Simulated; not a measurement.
**GaAs: a prediction, then the measurements**

The calculation used DFT PBE, scalar-relativistic, plane waves, PAW.

Settings: cutoff 420 eV, Γ-centred mesh 10×10×10 on the computed 2-atom cell, Gaussian smearing of 0.01 eV; no spin polarisation.

Relaxed structure:

```
CELL_PARAMETERS angstrom
0.00000 2.87249 2.87249
2.87249 0.00000 2.87249
2.87249 2.87249 0.00000
ATOMIC_POSITIONS crystal
Ga 0.75000 0.75000 0.75000
As 0.50000 0.50000 0.50000
```

* Space group: F-43m (No. 216)
* Volume per atom: 23.70 Å³
* Formation energy from the elements' standard states (uncorrected): -0.352 eV/atom
* Kohn–Sham band gap: 0.16 eV, direct at Γ
* Orbital (Löwdin) character of the top 1 eV of the valence band: As 4p 75 %, Ga 4p 22 %
* Orbital (Löwdin) character of the lowest 1 eV of the conduction band: Ga 4s 36 %, As 4s 22 %, Ga 4p 20 %, As 4p 19 %
* Electron masses at the edge by direction of the standard setting (m_e; one valley, along these axes only; no spin-orbit coupling): x: 0.016; y: 0.016; z: 0.016
* Hole masses at the edge by direction of the standard setting (m_e; one valley, along these axes only; no spin-orbit coupling): x: 0.37, 0.37, 0.016; y: 0.37, 0.37, 0.016; z: 0.37, 0.37, 0.016
* Bader charge by site (e): Ga (1 in the cell) 0.67, As (1 in the cell) -0.67

**Against measurements.**

Against the measured lattice constant a of GaAs, 5.65 Å (300 K; a printed reference work (textbook)), the calculated 5.745 Å is off by +1.7 %. The calculation is for 0 K without zero-point motion. A measured band gap of GaAs is 1.418 eV (direct; 300 K; “Evidence of valence band perturbations in GaAsN/GaAs(001): A combined variable-angle spectroscopic ellipsometry and modulated photoreflectance investigation”, 2008, arxiv:0805.2212); the calculated 0.16 eV falls short of it by 1.26 eV. Kohn–Sham gaps of semilocal functionals fall short of measured ones as a rule.

It comes from a database structure that was distorted and then relaxed. Löwdin shares on free-atom orbitals overweight diffuse shells in the empty bands.

Wall-clock times with 2 atoms in the input, where recorded: PBE cell relaxation, 18 s; PBE single point, 65 s. They ran on one thread of Intel Xeon at 2.5 GHz (Skylake/Cascade Lake). Launch command: `dft run input.yaml --threads 1 --pin off --max-ram 2560MiB --backend cpu --events-out ev --progress --plain --runs-dir out`. Each time covers all that its run computed. The hosts were shared, so the times are rough. The program was a development build.
